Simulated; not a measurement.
MnBr2:

```
Br Mn
1.0
     1.93725    1.11847    6.60320
    -1.93725    1.11847    6.60320
     0.00000   -2.23694    6.60320
Br Mn
2 1
Direct
  0.25739 0.25739 0.25739
  0.74261 0.74261 0.74261
  0.00000 0.00000 0.00000
```

The cell comes from a database or a generator and needn't be the stable form of this composition.

Base run:

- Program: an electronic-structure code
- Functional: r2SCAN
- Potentials or basis: built-in PAW
- Cutoff: 500 eV (not typed: the program's choice for these potentials)
- k mesh: 8 × 8 × 8
- Occupations: fermi-dirac, width 0.05 eV
- Spin: collinear spin, ferromagnetic start
- Starting moments: [0.0, 0.0, 4.0] μB
- Hubbard terms: Mn d U = 6 eV

Its results: band gap on the k mesh 4.19 eV, indirect (least direct gap 4.24 eV); pressure 2.0 GPa; net moment 5.00 μB per cell; site moments Br +0.03; Mn +4.65 μB; largest force 0.310 eV/Å.

Q: After a change of settings the same cell gave: band gap on the k mesh 3.62 eV, indirect (least direct gap 3.74 eV); pressure 0.7 GPa; net moment 5.00 μB per cell; site moments Br +0.06; Mn +4.58 μB; largest force 0.120 eV/Å. Which change was it?
A. hubbard terms from Mn d U = 6 eV to Mn d U = 8 eV
B. hubbard terms from Mn d U = 6 eV to none; hubbard projectors from ortho-atomic (the default) to none
C. hubbard terms from Mn d U = 6 eV to Mn d U = 2 eV

A: C.

Caveats: the magnetic or orbital state may not be the lowest; the PAW data sets come from PBE, with cores solved anew for the run's functional, which leaves a small shift of forces and pressure.

Wall-clock times with 3 atoms in the input: r2SCAN+U band structure (7 runs), 32 to 39 s each; r2SCAN band structure, 42 s. They ran on 2 threads of Intel Xeon Platinum 8259CL (Skylake/Cascade Lake). Launch command: `dft run input.yaml --threads 2 --pin off --max-ram 5632MiB --backend cpu --events-out ev --progress --plain --runs-dir out`. The times give a sense of scale, and aren't a controlled comparison. The hosts were shared, and the program was a development build.
